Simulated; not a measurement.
## Two inputs for KAlH4

Cell: a Materials Project structure (computed, not necessarily an observed phase), its atoms then relaxed with PBE in this cell.

Space group Pnma (No. 62); a = 8.7681, b = 5.7201, c = 7.2713 Å.

```
site  Wyckoff  site symmetry       x       y       z
   K       4c            .m.  0.8242  0.7500  0.8352
  Al       4c            .m.  0.5703  0.2500  0.8206
  H9       8d              1  0.9201  0.9799  0.1876
 H17       4c            .m.  0.7178  0.2500  0.9570
 H21       4c            .m.  0.0900  0.7500  0.4333
```

One atom of each set is listed.

Reference run. Method: Kohn–Sham DFT, PBE, plane waves and PAW, scalar-relativistic, 420 eV cutoff, Γ-centred 3×5×4 k-points, Fermi–Dirac smearing 0.02 eV.

Problem. The input is changed as follows: `accuracy`: not typed → medium; `total_charge`: not typed → 1; `scf.mixing.preconditioner`: not typed → resta. What happens to V_zz (10²¹ V/m²) and η?

Solution. 

| site | V_zz reference | η reference | V_zz changed | η changed |
| --- | --- | --- | --- | --- |
| K | -0.60 | 0.64 | -0.57 | 0.61 |
| Al | -0.38 | 0.66 | -0.27 | 0.68 |
| H9 | 0.85 | 0.04 | 0.86 | 0.04 |
| H17 | 0.87 | 0.03 | 0.88 | 0.03 |
| H21 | 0.99 | 0.00 | 1.00 | 0.00 |

The largest change of V_zz along a kept axis is on K, from -0.60 to -0.57. The whole tensor moves most on Al, by 0.31 along its most changed direction. On Al the largest principal value lies along another axis in the second run, so the two V_zz can't be compared directly. The changed cell holds a charge of +1 on a uniform background, so it isn't the neutral crystal. It has an odd number of electrons and no spin polarisation, so the extra carrier is shared by both spins and spread out, where a real one carries spin and can localise. The gap no longer holds the Fermi energy in the changed run, so its gradients also hang on the k-mesh and the smearing.

Time and hardware: of two timed runs behind this (inputs of 24 atoms), the shorter took 35 s of wall time and the longer 55 s, on one thread of Arm Neoverse V1. Launch command: `dft run input.yaml --threads 1 --pin off --max-ram 3072MiB --backend cpu --events-out ev --progress --plain --runs-dir out`. The hosts were shared, so the times are rough. The program was a development build.
